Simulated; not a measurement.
The system is Zr2CN.

```xyz
4
Lattice="1.6450 0.9497 5.3726 -1.6450 0.9497 5.3726 0.0000 -1.8995 5.3726" Properties=species:S:1:pos:R:3 pbc="T T T"
Zr    0.0000    0.0000    4.0445
Zr    0.0000    0.0000   12.0734
N     0.0000    0.0000    8.0589
C     0.0000    0.0000    0.0000
```

The cell comes from a database or a generator and needn't be the stable form of this composition.

Program: an electronic-structure code. Alike in all runs: potentials or basis built-in PAW; no spin polarisation; cell as given; cutoff (eV) 420; smearing fermi-dirac 0.05 eV. Hardware: 2 threads of AMD EPYC 7R43 64-Core Processor (Zen 3) (shared host).

**Question.** Order these runs on this cell by their wall time, lowest first.
A. task band structure; level HSE06; k mesh 5 × 5 × 5; points for each segment of the path 4; mesh quality coarse
B. task band structure; level PBEsol; k mesh 5 × 5 × 5; points for each segment of the path 14; mesh quality coarse
C. task single point; level PBE0; k mesh 5 × 5 × 5; mesh quality coarse
D. task density of states; level PBEsol; k mesh 8 × 8 × 8; mesh quality not flagged

**Answer.** B (3.1 s), D (6.3 s), C (65 s), A (460 s).

Caveats: some runs use coarse meshes; the density of states is complete only up to the lowest level of the last band computed (some runs).
